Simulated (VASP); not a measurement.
# FeHO2 (Pmn2_1) in VASP: notebook

The runs below take FeHO2 through single point, with PBE.

Everything below comes from runs of VASP 6.6.1. Logs are shortened: lines on timing, memory, paths and dates and some standing lists are left out, and cuts for length are marked.

## 1. The structure

Symmetry: Pmn2_1, No. 31, orthorhombic system. The conventional cell has a = 2.994 Å, b = 4.432 Å, c = 4.937 Å, α = 90.00°, β = 90.00°, γ = 90.00°. Fe (site symmetry m) has 6 O at 1.91 to 2.14 Å as nearest neighbours. O (site symmetry m) is surrounded by 1 H at 1.43 Å. O (site symmetry m) is surrounded by 1 H at 1.11 Å. Around H (site symmetry m) lie 1 O at 1.11 Å.

Measurements of this composition are mostly on another form, of space group No. 62.

## 2. Single point, PBE, collinear spin, typed start

Input file INCAR:

```
SYSTEM = FeHO2
  PREC = Accurate
  ENCUT = 520
  EDIFF = 1E-7
  ISMEAR = 0
  SIGMA = 0.05
  LREAL = .FALSE.
  LASPH = .TRUE.
  NELM = 150
  ALGO = Normal
  ISIF = 2
  LWAVE = .FALSE.
  LCHARG = .FALSE.
  ISPIN = 2
  MAGMOM = 4 -4 0 0 0 0 0 0
  LORBIT = 11
  LMAXMIX = 4
  GGA = PE
  NBANDS = 35
```

Input file KPOINTS:

```
Automatic mesh
0
G
  7 5 4
  0 0 0
```

Input file POSCAR:

```
FeHO2
1.0
    2.9940000000      0.0000000000      0.0000000000
    0.0000000000      4.4320000000      0.0000000000
    0.0000000000      0.0000000000      4.9370000000
Fe O H
2 4 2
Direct
    0.0000000000      0.7100000000      0.0000000000
    0.5000000000      0.2900000000      0.5000000000
    0.0000000000      0.5250000000      0.6500000000
    0.5000000000      0.4750000000      0.1500000000
    0.0000000000      0.9930000000      0.3520000000
    0.5000000000      0.0070000000      0.8520000000
    0.0000000000      0.7800000000      0.4710000000
    0.5000000000      0.2200000000      0.9710000000
```

Potentials or basis: VASP PAW PBE potentials, release 64 (Fe, O, H).

On the command line:

```
$ cat potpaw_PBE.64/Fe/POTCAR potpaw_PBE.64/O/POTCAR potpaw_PBE.64/H/POTCAR > POTCAR
$ mpirun -np 1 vasp_std > vasp.out
```

OUTCAR:

```text
SYSTEM = FeHO2
   PREC = Accurate
   ENCUT = 520
   EDIFF = 1E-7
   ISMEAR = 0
   LREAL = .FALSE.
   LASPH = .TRUE.
   NELM = 150
   ISIF = 2
   ISPIN = 2
   LORBIT = 11
   GGA = PE

 ion  position               nearest neighbor table
   1  0.000  0.710  0.000-   3 1.91   4 1.97   4 1.97   6 2.12   6 2.12   5 2.14
   2  0.500  0.290  0.500-   4 1.91   3 1.97   3 1.97   5 2.12   5 2.12   6 2.14
   3  0.000  0.525  0.650-   1 1.91   2 1.97   2 1.97
   4  0.500  0.475  0.150-   2 1.91   1 1.97   1 1.97
   5  0.000  0.993  0.352-   7 1.11   2 2.12   2 2.12   1 2.14
   6  0.500  0.007  0.852-   8 1.11   1 2.12   1 2.12   2 2.14
   7  0.000  0.780  0.471-   5 1.11
   8  0.500  0.220  0.971-   6 1.11

  LATTYP: Found a simple orthorhombic cell.
 ALAT       =     2.9940000000
 B/A-ratio  =     1.4802939212
 C/A-ratio  =     1.6489645959

  Lattice vectors:

 A1 = (   2.9940000000,   0.0000000000,   0.0000000000)
 A2 = (   0.0000000000,   4.4320000000,   0.0000000000)
 A3 = (   0.0000000000,   0.0000000000,   4.9370000000)

Analysis of symmetry for initial positions (statically):
=====================================================================
 Subroutine PRICEL returns:
 Original cell was already a primitive cell.

 Routine SETGRP: Setting up the symmetry group for a
 simple orthorhombic supercell.

 Subroutine GETGRP returns: Found  4 space group operations
 (whereof  2 operations were pure point group operations)
 out of a pool of  8 trial point group operations.

The static configuration has the point symmetry C_1h.
 The point group associated with its full space group is C_2v.

Analysis of symmetry for dynamics (positions and initial velocities):
=====================================================================
 Subroutine PRICEL returns:
 Original cell was already a primitive cell.

 Routine SETGRP: Setting up the symmetry group for a
 simple orthorhombic supercell.

 Subroutine GETGRP returns: Found  4 space group operations
 (whereof  2 operations were pure point group operations)
 out of a pool of  8 trial point group operations.

The dynamic configuration has the point symmetry C_1h.
 The point group associated with its full space group is C_2v.

Analysis of structural, dynamic, and magnetic symmetry:
=====================================================================
 Subroutine PRICEL returns:
 Original cell was already a primitive cell.

 Routine SETGRP: Setting up the symmetry group for a
 simple orthorhombic supercell.

 Subroutine GETGRP returns: Found  4 space group operations
[... 164 lines left out ...]
  free energy    TOTEN  =       -51.90080488 eV

  energy without entropy =      -51.90076588  energy(sigma->0) =      -51.90078538

 E-fermi :   3.7506     XC(G=0): -11.3159

 val. band max:        3.6728803761   @ k =   0.0000   0.0000   0.5000
 cond. band min:       3.8420943975   @ k =   0.0000   0.0000   0.0000
 fundamental gap:      0.1692140214
 Fermi energy:         3.7506445085

 spin component 1

 k-point     1 :       0.0000    0.0000    0.0000
  band No.  band energies     occupation
      1     -16.5370      1.00000
      2     -15.1659      1.00000
      3     -14.4660      1.00000
      4     -14.3101      1.00000
      5      -4.7874      1.00000
      6      -3.1756      1.00000
[... 853 lines left out ...]
     32      15.6362      0.00000
     33      16.2124      0.00000

 [... further k-points ...]

 spin component 2

 k-point     1 :       0.0000    0.0000    0.0000
  band No.  band energies     occupation
      1     -16.5370      1.00000
      2     -15.1659      1.00000
      3     -14.4660      1.00000
      4     -14.3101      1.00000
      5      -4.7874      1.00000
      6      -3.1756      1.00000
[... 853 lines left out ...]
     32      15.6151      0.00000
     33      16.1118      0.00000

 [... further k-points ...]

 [bands above 33 left out]

------------------------ aborting loop because EDIFF is reached ----------------------------------------

  FORCE on cell =-STRESS in cart. coord.  units (eV):
  Direction    XX          YY          ZZ          XY          YZ          ZX
  --------------------------------------------------------------------------------------
  -------------------------------------------------------------------------------------
  Total        0.5625541     -2.7154191      0.5684886      0.0000000      0.0000000      0.0000000
  in kB       13.7581553    -66.4098912     13.9032923      0.0000000      0.0000000      0.0000000
  external PRESSURE =     -12.9161479 kB  Pullay stress =       0.0000000 kB

 VOLUME and BASIS-vectors are now :
 -----------------------------------------------------------------------------
  energy-cutoff  :      520.00
  volume of cell :       65.51
      direct lattice vectors                 reciprocal lattice vectors
     2.994000000  0.000000000  0.000000000     0.334001336  0.000000000  0.000000000
     0.000000000  4.432000000  0.000000000     0.000000000  0.225631769  0.000000000
     0.000000000  0.000000000  4.937000000     0.000000000  0.000000000  0.202552157

 POSITION                                       TOTAL-FORCE (eV/Angst)
 -----------------------------------------------------------------------------------
      0.00000      3.14672      0.00000         0.000000      1.462776     -0.227555
      1.49700      1.28528      2.46850         0.000000     -1.462776     -0.227555
      0.00000      2.32680      3.20905         0.000000     -0.229843     -0.030930
      1.49700      2.10520      0.74055         0.000000      0.229843     -0.030930
      0.00000      4.40098      1.73782         0.000000     -1.332501      0.472422
      1.49700      0.03102      4.20632         0.000000      1.332501      0.472422
      0.00000      3.45696      2.32533         0.000000      1.796284     -0.213937
      1.49700      0.97504      4.79383         0.000000     -1.796284     -0.213937
 -----------------------------------------------------------------------------------
    total drift:                                0.000000      0.000000      0.000567

  FREE ENERGIE OF THE ION-ELECTRON SYSTEM (eV)
  ---------------------------------------------------
  free  energy   TOTEN  =       -51.9008048771 eV

  energy  without entropy=      -51.9007658806  energy(sigma->0) =      -51.90078538

 total charge

# of ion       s       p       d       tot
------------------------------------------
    1        0.361   0.514   5.922   6.798
    2        0.361   0.514   5.922   6.798
    3        1.571   3.459   0.000   5.030
    4        1.571   3.459   0.000   5.030
    5        1.563   3.468   0.000   5.031
    6        1.563   3.468   0.000   5.031
    7        0.489   0.091   0.000   0.580
    8        0.489   0.091   0.000   0.580
--------------------------------------------------
tot          7.968  15.066  11.845  34.879

 magnetization (x)

# of ion       s       p       d       tot
------------------------------------------
    1        0.011   0.012   3.618   3.641
    2       -0.011  -0.012  -3.618  -3.641
    3       -0.004  -0.063   0.000  -0.067
    4        0.004   0.063   0.000   0.067
    5       -0.005  -0.074   0.000  -0.079
    6        0.005   0.074   0.000   0.079
    7       -0.000  -0.001   0.000  -0.001
    8        0.000   0.001   0.000   0.001
--------------------------------------------------
tot          0.000   0.000   0.000   0.000
```

It took 2.4 min on 1 thread of Intel Xeon Platinum 8488C (Sapphire Rapids), shared host; peak memory 0.27 GiB.

Results:

```yaml
Free_energy: -51.9008 eV
Pressure: -1.3 GPa
Largest_force: 1.809 eV/Å
Band_gap_on_the_k_mesh: 0.17 eV, indirect (least direct gap 0.23 eV)
Net_moment: 0.00 μB per cell
Site_moments: Fe +3.64, -3.64; O -0.07, +0.07, -0.08, +0.08; H -0.00, +0.00 μB
Valence_electrons_inside_the_program's_atomic_spheres: Fe 6.80; O 5.03; H 0.58
```

Forces on the atoms (eV/Å):
```
Fe   0.000  1.463 -0.228
Fe   0.000 -1.463 -0.228
O    0.000 -0.230 -0.031
O    0.000  0.230 -0.031
O    0.000 -1.333  0.472
O    0.000  1.333  0.472
H    0.000  1.796 -0.214
H    0.000 -1.796 -0.214
```

Stress tensor (GPa, compression positive):
```
 1.38  0.00  0.00
 0.00 -6.64  0.00
 0.00  0.00  1.39
```

Caveat: an odd mesh through Γ misses points on the zone boundary, where band edges often lie; forces of over 1 eV/Å show positions far from the minimum, so gaps and moduli don't describe the material at rest.

## 3. Single point, PBE, collinear spin, typed start

Input file INCAR:

```
ALGO = Normal
EDIFF = 1E-7
ENCUT = 520
GGA = PE
ISIF = 2
ISMEAR = 0
ISPIN = 2
LASPH = True
LCHARG = False
LMAXMIX = 4
LORBIT = 11
LREAL = False
LWAVE = False
MAGMOM = 4 -4 0 0 0 0 0 0
NBANDS = 35
NELM = 150
PREC = Accurate
SIGMA = 0.05
```

Input file KPOINTS:

```
k-points
0
Gamma
  7 5 4
```

POSCAR is that of step 2.

Potentials or basis: VASP PAW PBE potentials, release 64 (Fe, O, H).

On the command line:

```
$ cat potpaw_PBE.64/Fe/POTCAR potpaw_PBE.64/O/POTCAR potpaw_PBE.64/H/POTCAR > POTCAR
$ mpirun -np 1 vasp_std > vasp.out
```

Wall time 2.3 min (1 thread of Intel Xeon Platinum 8488C (Sapphire Rapids), shared host); peak memory 0.28 GiB.

It converged, with:

```yaml
Free_energy: -51.9008 eV
Pressure: -1.3 GPa
Largest_force: 1.809 eV/Å
Band_gap_on_the_k_mesh: 0.17 eV, indirect (least direct gap 0.23 eV)
Net_moment: 0.00 μB per cell
Site_moments: Fe +3.64, -3.64; O -0.07, +0.07, -0.08, +0.08; H -0.00, +0.00 μB
Valence_electrons_inside_the_program's_atomic_spheres: Fe 6.80; O 5.03; H 0.58
```

Forces in eV/Å, atoms in the order of the input:
```
Fe   0.000  1.463 -0.228
Fe   0.000 -1.463 -0.228
O    0.000 -0.230 -0.031
O    0.000  0.230 -0.031
O    0.000 -1.333  0.472
O    0.000  1.333  0.472
H    0.000  1.796 -0.214
H    0.000 -1.796 -0.214
```

Stress tensor (GPa, compression positive):
```
 1.38  0.00  0.00
 0.00 -6.64  0.00
 0.00  0.00  1.39
```

Levels at points of the mesh, in eV from the valence-band top:
Spin up:
```csv
k point,band 18,band 19,band 20,band 21,band 22,band 23,band 24,band 25
"(0.00, 0.00, 0.00)",-1.80,-1.74,-1.49,-0.62,0.17,0.82,1.04,2.44
"(0.00, 0.00, 0.50)",-2.16,-2.00,-0.66,0.00,0.23,0.64,0.73,2.04
```
Spin down:
```
           k point  band 17  band 18  band 19  band 20  band 21  band 22  band 23  band 24  band 25  band 26
(0.00, 0.00, 0.00)    -1.99    -1.80    -1.74    -1.49    -0.62     0.17     0.82     1.04     2.44     2.61
(0.00, 0.00, 0.50)    -2.76    -2.16    -2.00    -0.66     0.00     0.23     0.64     0.73     2.04     2.35
```

Caveat: an odd mesh through Γ misses points on the zone boundary, where band edges often lie; forces of over 1 eV/Å show positions far from the minimum, so gaps and moduli don't describe the material at rest.
